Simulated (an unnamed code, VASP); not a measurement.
# WS2: VASP beside the unnamed code

```
S W
1.0
     3.15974    0.00000    0.00000
    -1.57987    2.73642    0.00000
     0.00000    0.00000   45.20729
S W
4 2
Direct
  0.33333 0.66667 0.39716
  0.33333 0.66667 0.46680
  0.00000 0.00000 0.53320
  0.00000 0.00000 0.60284
  0.66667 0.33333 0.43203
  0.66667 0.33333 0.56797
```

Alike in both runs: functional PBE; dispersion D3(BJ); k mesh 12 × 12 × 1; occupations gaussian, width 0.02 eV; no spin polarisation.

The unnamed code relaxed the structure, and its values are those at the end. VASP's run is a single point on that final structure, the one shown.

|  | VASP | unnamed code |
| --- | --- | --- |
| version | VASP 6.6.1 | unnamed code |
| potentials or method | VASP PAW PBE potentials, release 64 (S, W_sv) | scalar-relativistic, plane waves, PAW |
| plane-wave cutoff (eV) | 520 | 420 |
| valence electrons in the cell | 52 | 52 |

|  | VASP | unnamed code | unnamed code less VASP |
| --- | --- | --- | --- |
| gap on the k mesh at the Fermi level (eV) | 1.45 | 1.44 | -0.013 |
| least direct gap on the mesh (eV) | 1.91 | 1.91 | -0.004 |

The unnamed code warned: «stress_scf_threshold_loose».

Caveats: spin-orbit coupling is left out, which moves the levels of the heavy elements. PBE gaps usually lie below the measured ones, often by a third to a half.

Run times:

|  | VASP | unnamed code |
| --- | --- | --- |
| wall time | not given | 74 s |
| run on | 1 core | 2 threads |
| processor | Intel Xeon Platinum 8488C (Sapphire Rapids) | Arm Neoverse V1 |
| launch command | `mpirun -np 1 vasp_std > vasp.out` | `dft run input.yaml --threads 2 --pin off --max-ram 5120MiB --backend cpu --events-out ev --progress --plain --runs-dir out` |

Each run was timed once on a shared host, so it is rough. The unnamed code's time covers its whole relaxation, of 5 steps. The unnamed code was a development build.
